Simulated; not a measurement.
TiSi: equation of state with PBE

TiSi:

```
CELL_PARAMETERS angstrom
1.81618 -2.11762 0.00000
1.81618 2.11762 0.00000
0.00000 0.00000 3.80393
ATOMIC_POSITIONS crystal
Ti 0.50000 0.50000 0.00000
Si 0.00000 0.00000 0.50000
```

The cell comes from a database or a generator and needn't be the stable form of this composition.

* Program: an electronic-structure code
* Task: equation of state
* Functional: PBE
* Potentials or basis: SPMS NC
* Cutoff: 707 eV
* Density cutoff: 2830 eV
* k mesh: 10 × 10 × 7
* Occupations: fermi-dirac, width 0.05 eV
* Spin: no spin polarisation

```yaml
Equilibrium_volume: 14.63 Å³/atom
Bulk_modulus_at_fixed_shape_and_positions: 137 GPa
Pressure_derivative_of_the_bulk_modulus: 4.0
```

Energy against volume, from the lowest point:
| volume (Å³/atom) | energy (meV/atom) |
| --- | --- |
| 13.752 | 25.12 |
| 14.045 | 10.84 |
| 14.337 | 2.65 |
| 14.630 | 0.00 |
| 14.922 | 2.38 |
| 15.215 | 9.28 |
| 15.508 | 20.28 |

All runs of the series together: 20 s on 2 threads of Arm Neoverse V1, with other jobs on the host.

Caveat: the cell was scaled at fixed shape and fractional positions, which overstates the stiffness of a crystal with free parameters, most of all of layers and chains.
